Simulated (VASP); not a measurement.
Crystal: PrB6.

```
CELL_PARAMETERS angstrom
4.12100 0.00000 0.00000
0.00000 4.12100 0.00000
0.00000 0.00000 4.12100
ATOMIC_POSITIONS crystal
Pr 0.00000 0.00000 0.00000
B 0.50000 0.50000 0.20700
B 0.50000 0.50000 0.79300
B 0.20700 0.50000 0.50000
B 0.79300 0.50000 0.50000
B 0.50000 0.20700 0.50000
B 0.50000 0.79300 0.50000
```

Base run:

| Quantity | Value |
| --- | --- |
| Program | VASP 6.6.1 |
| Functional | PBE |
| Potentials or basis | VASP PAW PBE potentials, release 64 (Pr, B) |
| Cutoff | 520 eV |
| k mesh | 5 × 5 × 5 |
| Occupations | fermi-dirac, width 0.1 eV |
| Spin | collinear spin, typed start |
| Starting moments | [2.0, 0.0, 0.0, 0.0, 0.0, 0.0, 0.0] μB |
| Hubbard terms | Pr f U = 6.3 eV |

Its results: band gap on the k mesh none (metal or under the smearing width); pressure 2.4 GPa; largest force 2.149 eV/Å.

Question: The run is repeated on the same cell with these changes: spin from collinear spin, typed start to no spin polarisation; further incar settings from ALGO = Normal; EDIFF = 1e-07; NBANDS = 28 to ALGO = Normal; EDIFF = 1e-06; NBANDS = 24. What comes out?

Answer: Band gap on the k mesh none (metal or under the smearing width); pressure 0.6 GPa; largest force 2.295 eV/Å.

Caveats: forces of over 1 eV/Å show positions far from the minimum, so gaps and moduli don't describe the material at rest; the magnetic or orbital state may not be the lowest (some runs); spin-orbit coupling is left out, which moves the levels of the heavy elements (some runs); U without spin polarisation on a metal has little footing (some runs).

Of two timed runs behind this (PBE+U single point; inputs of 7 atoms), the shorter took 39 s of wall time and the longer 2 min, on one MPI rank of Intel Xeon Platinum 8488C (Sapphire Rapids). Launch command: `mpirun -np 1 vasp_std > vasp.out`. The hosts were shared with other jobs.
